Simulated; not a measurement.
Theory: DFT PBE, scalar-relativistic, plane waves, PAW. All cells share a 420 eV cutoff and Γ-centred k meshes spaced at most about 0.3 Å⁻¹ (about 0.25 or finer for metals, 2π included). No spin polarisation.

Each guess is relaxed in cell and atoms at zero pressure, on a coarse mesh first where it starts far from rest and then on a converged one. The steps can't lower the symmetry of the start, but it can rise. Energies are static (0 K, no zero-point motion).

Two unrelaxed guesses for Ba2HfO4:

A.

```cif
data_structure
_symmetry_space_group_name_H-M 'P6mm'
_symmetry_Int_Tables_number 183
_cell_length_a 4.0809
_cell_length_b 4.0809
_cell_length_c 10.1417
_cell_angle_alpha 90.000
_cell_angle_beta 90.000
_cell_angle_gamma 120.000
_cell_volume 146.27
loop_
_atom_site_label
_atom_site_type_symbol
_atom_site_symmetry_multiplicity
_atom_site_Wyckoff_symbol
_atom_site_fract_x
_atom_site_fract_y
_atom_site_fract_z
_atom_site_occupancy
Ba1 Ba 1 a 0.00000 0.00000 0.11618 1
Ba2 Ba 1 a 0.00000 0.00000 0.81983 1
Hf1 Hf 1 a 0.00000 0.00000 0.57106 1
O1 O 2 b 0.33333 0.66667 0.56741 1
O2 O 2 b 0.33333 0.66667 0.42773 1
```

B.

```cif
data_structure
_symmetry_space_group_name_H-M 'Amm2'
_symmetry_Int_Tables_number 38
_cell_length_a 6.7139
_cell_length_b 6.3267
_cell_length_c 6.6471
_cell_angle_alpha 90.000
_cell_angle_beta 90.000
_cell_angle_gamma 90.000
_cell_volume 282.35
loop_
_atom_site_label
_atom_site_type_symbol
_atom_site_symmetry_multiplicity
_atom_site_Wyckoff_symbol
_atom_site_fract_x
_atom_site_fract_y
_atom_site_fract_z
_atom_site_occupancy
Ba1 Ba 4 e 0.50000 0.70070 0.20378 1
Hf1 Hf 2 a 0.00000 0.50000 0.51299 1
O1 O 2 b 0.50000 0.50000 0.93309 1
O2 O 4 c 0.72061 0.50000 0.09612 1
O3 O 2 b 0.50000 0.50000 0.58149 1
```

Question: Where do they end, and which end is lower?

Answer: B ends lower, by 0.61 eV/atom. A: P6mm at 20.9 Å³/atom → P6/mmm at 18.5 Å³/atom; B: Amm2 at 20.2 Å³/atom → Amm2 at 29.4 Å³/atom. Counting O atoms around Ba and Hf (those within 1.25 times the shortest such distance or 1.15 times the sum of covalent radii), the end of A has Ba 6, Hf 12 and the end of B has Ba 6, Hf 2. End of A. Conventional cell: a = 3.773 Å, c = 10.505 Å. Ba is surrounded by 6 O at 2.73 Å and 1 Hf at 2.94 Å; around Hf lie 12 O at 2.54 Å and 2 Ba at 2.94 Å; O is surrounded by 3 O at 2.18 Å, 3 Hf at 2.54 Å, 1 O at 2.59 Å and 3 Ba at 2.73 Å. End of B. Conventional cell: a = 7.452 Å, b = 7.156 Å, c = 7.715 Å. Ba is surrounded by 2 O at 2.52–2.54 Å, 4 O at 2.75–2.84 Å, 1 Ba at 3.33 Å, 3 Ba at 3.83–3.87 Å and 2 Hf at 4.26 Å; Hf has 2 O at 1.82 Å, 2 O at 3.85 Å and 4 Ba at 4.26 Å; around O on a site of symmetry mm2 lie 2 Ba at 2.54 Å and 2 Ba at 2.75 Å; 2 more sites not described.

Ends held by symmetry can be saddle points. Neither end is the lowest form computed: that has the K2NiF4 type, space group I4/mmm (No. 139), is reached from a Materials Project cell and lies 1.27 eV/atom below the better end. Spin–orbit coupling, which can matter for Hf, is left out. Some candidate types were left out of the draw beforehand, so a known form may be missing.
